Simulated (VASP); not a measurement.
Crystal: HfPbO3.

```xyz
5
Lattice="4.1555 0.0000 0.0000 0.0000 4.1555 0.0000 0.0000 0.0000 4.1555" Properties=species:S:1:pos:R:3 pbc="T T T"
Hf    2.0777    2.0777    2.0777
Pb    0.0000    0.0000    0.0000
O     0.0000    2.0777    2.0777
O     2.0777    0.0000    2.0777
O     2.0777    2.0777    0.0000
```

The cell comes from a database or a generator and needn't be the stable form of this composition.

```yaml
Program: VASP 6.6.1
Task: relaxation of cell and atoms
Functional: PBEsol
Potentials_or_basis: VASP PAW PBE potentials, release 64 (Hf_pv, Pb_d, O)
Cutoff: 600 eV
k_mesh: 10 × 10 × 10
Occupations: gaussian, width 0.02 eV
Spin: no spin polarisation
```

At the start: pressure -6.0 GPa; volume 14.35 Å³/atom.

Question: How do energy, volume and symmetry change on relaxing?

Answer: Over 6 steps the energy falls by 9.8 meV/atom and the volume is 13.84 Å³/atom (-3.5 %); space group Pm-3m (No. 221, to 0.05 Å).

The path:
```csv
step,energy change (eV),largest force (eV/Å),pressure (GPa),volume (Å³)
1,0.0000,0.0000,-6.00,71.76
2,0.0255,0.0000,8.55,66.31
3,-0.0491,0.0000,-0.05,69.25
4,-0.0491,0.0000,0.08,69.20
5,-0.0491,0.0000,-0.09,69.25
6,-0.0491,0.0000,0.00,69.22
```

Final structure:
```xyz
5
Lattice="4.1060 0.0000 0.0000 0.0000 4.1060 0.0000 0.0000 0.0000 4.1060" Properties=species:S:1:pos:R:3 pbc="T T T"
Hf    2.0530    2.0530    2.0530
Pb    0.0000    0.0000    0.0000
O     0.0000    2.0530    2.0530
O     2.0530    0.0000    2.0530
O     2.0530    2.0530    0.0000
```

Caveat: the PAW data sets were made with another functional, which shifts forces and pressure a little.

Timing: the PBEsol cell relaxation behind this (5 atoms in its input) took 5.2 min (wall time) on one MPI rank of Intel Xeon 6975P-C (Granite Rapids). Command: `mpirun -np 1 vasp_std > vasp.out`. The host was shared with other jobs.
